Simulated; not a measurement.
Crystal: LiO.

```
O Li
1.0
     2.53812    0.00000    0.00000
     0.00000    2.53812    0.00000
     0.00000    0.00000    2.53812
O Li
1 1
Direct
  0.00000 0.00000 0.00000
  0.50000 0.50000 0.50000
```

The cell comes from a database or a generator and needn't be the stable form of this composition.

| Property | Result |
| --- | --- |
| Program | unnamed code |
| Task | relaxation of cell and atoms |
| Functional | HF |
| Potentials or basis | built-in PAW |
| Cutoff | 420 eV (not typed: the program's choice for these potentials) |
| k mesh | 5 × 5 × 5 |
| Occupations | fermi-dirac, width 0.05 eV |
| Spin | no spin polarisation |

At the start: volume 8.18 Å³/atom.

Where does the relaxation end?

It ends after 8 steps and the volume is 7.04 Å³/atom (-13.8 %); space group Pm-3m (No. 221, to 0.05 Å).

Step by step:
```
step  energy change (eV)  largest force (eV/Å)  volume (Å³)
   1              0.0000                0.0000        16.35
   2             -0.0751                0.0000        15.27
   3             -0.1064                0.0000        13.82
   4             -0.1081                0.0000        14.14
   5             -0.1082                0.0000        14.11
   6             -0.1071                0.0000        14.11
   7             -0.1071                0.0000        14.09
   8             -0.1071                0.0000        14.09
```

Final structure:
```
O Li
1.0
     2.41527    0.00000    0.00000
     0.00000    2.41527    0.00000
     0.00000    0.00000    2.41527
O Li
1 1
Direct
  0.00000 0.00000 0.00000
  0.50000 0.50000 0.50000
```

Caveat: the k mesh is coarse (spacing up to 0.50 Å⁻¹), so the values aren't converged, least of all with exact exchange; the plane-wave basis is chosen anew once the cell has moved, so the energies of steps on either side of that aren't comparable; an odd number of electrons without spin polarisation forces a metal; a magnetic or distorted state may lie lower; the PAW data sets come from PBE, with cores solved anew for the run's functional, which leaves a small shift of forces and pressure.

Time and hardware: the HF cell relaxation behind this (2 atoms in its input) took 18 s on one NVIDIA H100 GPU, with 2 threads of AMD EPYC 7R13 (Zen 3). The host was shared, and the program was a development build.
